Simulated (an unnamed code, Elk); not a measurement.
Core levels of YAs

```
CELL_PARAMETERS angstrom
0.00000 2.89300 2.89300
2.89300 0.00000 2.89300
2.89300 2.89300 0.00000
ATOMIC_POSITIONS crystal
Y 0.00000 0.00000 0.00000
As 0.50000 0.50000 0.50000
```

Atom numbers follow the list: Y1, As2.

The cell is COD entry 9008767, as deposited and not checked against the literature; nothing was relaxed.

Level of theory: Elk 11.2.3 with local patches, DFT, PBE, all-electron APW+lo, Dirac cores, scalar-relativistic bands.

Settings: a Γ-centred 10×10×10 k mesh, Fermi–Dirac smearing of 0.0544 eV, R·Kmax = 8 on the mean sphere radius, lmax = 10, no spin polarisation; the unnamed code's LAPW agrees with Elk's plain run of this crystal in finding no gap (where the two part, Elk's levels and gaps are left out).

Levels are Kohn–Sham eigenvalues in eV below the Fermi level. Cores are solved by the Dirac equation on point nuclei, without Breit or QED terms; the bands are scalar-relativistic. These are initial-state values: measured binding energies are usually larger (except deep s levels of the heaviest atoms), while splittings and shifts carry over better.

As2 (sphere radius 2.40 bohr, 31.66 e inside): 1s 11709.5, 2s 1479.85, 2p1/2 1321.43, 2p3/2 1284.87, 3s 183.98, 3p1/2 130.77, 3p3/2 125.74

Task: List the core levels of Y1.

Result: 1s 16854.8, 2s 2304.5, 2p1/2 2103.1, 2p3/2 2026.3, 3s 363.10, 3p1/2 289.02, 3p3/2 277.02, 3d3/2 146.71, 3d5/2 144.57.

Task: What are the spin–orbit splittings of the core shells of Y1?

Result: 2p 76.8 eV, 3p 12.0 eV, 3d 2.1 eV.

Shifts from these values (positive: deeper below the Fermi level) under changes of the run:

| change | Y1 1s (eV) | Y1 3d5/2 (eV) | As2 1s (eV) | As2 3p3/2 (eV) |
| --- | --- | --- | --- | --- |
| volume scaled by 0.97 | -0.17 | -0.17 | -0.01 | 0.00 |
| functional AM05 | -23.48 | +0.03 | -19.16 | -0.27 |
| functional LDA | -25.38 | +0.09 | -20.89 | -0.43 |
| volume scaled by 1.03 | +0.16 | +0.16 | +0.01 | 0.00 |

Wall time with 2 atoms in the input: unnamed code, 32 s, on one thread of Arm Neoverse N1 (where recorded). Time covers all that its run computed. Some hosts were shared with other jobs. The unnamed code was a development build.
